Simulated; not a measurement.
How much do the gradients of VPO5 depend on the method?

Cell: a Materials Project structure (computed, not necessarily an observed phase), atoms as given.

```cif
data_VPO5
_symmetry_space_group_name_H-M 'Pnma'
_symmetry_Int_Tables_number 62
_cell_length_a 7.5781
_cell_length_b 6.1632
_cell_length_c 7.0720
_cell_angle_alpha 90.000
_cell_angle_beta 90.000
_cell_angle_gamma 90.000
loop_
_atom_site_label
_atom_site_type_symbol
_atom_site_symmetry_multiplicity
_atom_site_Wyckoff_symbol
_atom_site_fract_x
_atom_site_fract_y
_atom_site_fract_z
V V 4 c 0.6709 0.2500 0.7342
P P 4 c 0.6198 0.7500 0.6199
O9 O 4 c 0.5492 0.2500 0.4970
O10 O 8 d 0.6255 0.5510 0.7473
O12 O 4 c 0.6307 0.7500 0.1582
O13 O 4 c 0.7159 0.2500 0.9904
```

One atom of each set is listed.

First run. Level of theory: DFT, PBE, plane waves and PAW, scalar-relativistic, 420 eV cutoff, Γ-centred 3×4×3 k-points, Fermi–Dirac smearing 0.02 eV.

```json
{"site": "V", "V_zz (10²¹ V/m²)": "-1.55", "η": "0.93"}
{"site": "P", "V_zz (10²¹ V/m²)": "1.37", "η": "0.72"}
{"site": "O9", "V_zz (10²¹ V/m²)": "9.70", "η": "0.09"}
{"site": "O10", "V_zz (10²¹ V/m²)": "9.73", "η": "0.29"}
{"site": "O12", "V_zz (10²¹ V/m²)": "-1.44", "η": "0.44"}
{"site": "O13", "V_zz (10²¹ V/m²)": "8.99", "η": "0.08"}
```

Second run. The same atoms and settings, except that the functional is r2SCAN and the cutoff is 500 eV.

Q: What does the second run give?

A: 

```json
{"site": "V", "V_zz": "1.52", "η": "0.85", "change of V_zz": "–"}
{"site": "P", "V_zz": "1.44", "η": "0.68", "change of V_zz": "+0.07"}
{"site": "O9", "V_zz": "9.92", "η": "0.10", "change of V_zz": "+0.22"}
{"site": "O10", "V_zz": "9.95", "η": "0.29", "change of V_zz": "+0.22"}
{"site": "O12", "V_zz": "-1.01", "η": "0.55", "change of V_zz": "+0.43"}
{"site": "O13", "V_zz": "9.23", "η": "0.05", "change of V_zz": "+0.24"}
```

The largest change of V_zz along a kept axis is on O12, from -1.44 to -1.01. In per cent, |V_zz| changes by +6 on P, -30 to +3 on O (all sites that start above 0.5, bar those whose gradient vanishes or changes sign or whose main axis turns by over 40°). On V the largest principal value lies along another axis in the second run, so the two V_zz can't be compared directly.

For the first run: At this cell the PBE pressure is 6 GPa, so with PBE the cell would grow if it were relaxed. The entry's cell may itself be off. The largest force is 0.7 eV/Å, so the atoms aren't at the calculated equilibrium and relaxing them would move these values.
For the second run: The largest force is 1.0 eV/Å, so the atoms aren't at the calculated equilibrium and relaxing them would move these values.

Run times: of two timed runs behind this (inputs of 28 atoms), the shorter needed 57 s of wall time and the longer 1.8 min, on one thread of Arm Neoverse V2. Launch command: `dft run input.yaml --threads 1 --pin off --max-ram 2560MiB --backend cpu --events-out ev --progress --plain --runs-dir out`. The hosts were shared with other jobs. The program was a development build.
